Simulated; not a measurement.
Predict the output of the script below (the DFT code, driven from Python).

Script `run_edit.py`:
```python
import dft as az

xtal = (
    az.Lattice.of((3.91, 0.0, 0.0), (-1.955, 3.386159, 0.0), (0.0, 0.0, 6.42))
    .atom("Cu", (1 / 3, 2 / 3, 0.0))
    .atom("Cu", (2 / 3, 1 / 3, 0.5))
    .atom("Cl", (1 / 3, 2 / 3, 0.385))
    .atom("Cl", (2 / 3, 1 / 3, 0.885))
)

base = (
    xtal.calculation()
    .functional("pbesol")
    .kpoints(3, 3, 2, center="gamma")
    .basis(530)
    .occupations(az.OccupationsMethod.FIXED)
    .band_table()
)
typed = base.input()
rows = []
for value in [4, 6, 9]:
    edited = typed.set(az.key.basis.ecutrho_ratio, value)
    summary = az.Session.from_dict(edited).plan().execute().report
    rows.append((value, summary["free_energy_ev"], summary["n_iterations"], len(summary["eigenvalues_ev"][0]) if "eigenvalues_ev" in summary else 0))
print(" density ratio            F eV      iterations    bands listed")
for row in rows:
    print(f"{str(row[0]):>14s}  {row[1]:14.5f}  {row[2]:14d}  {row[3]:14d}")
```

Output of `python run_edit.py`:
```text
 density ratio            F eV      iterations    bands listed
             4    -15300.31836               8              31
             6    -15300.31836               8              31
             9    -15300.31835               8              31
```

These settings explore the input space; cutoff and mesh may be short of convergence. The run is spin-unpolarised. Energy and stress may still move on a finer k-point mesh. Without a Hubbard U or exact exchange, semilocal functionals often make such 3d compounds metallic or too weakly gapped. The starting cell is as deposited in a crystallographic database; the results hold for this polymorph, which needn't be the stable one. It ran for 6.7 s on 1 thread of Arm Neoverse V2, with other jobs on the host, peak memory 0.43 GiB.

(Lines on the test bed's own set-up are left out of the output.)
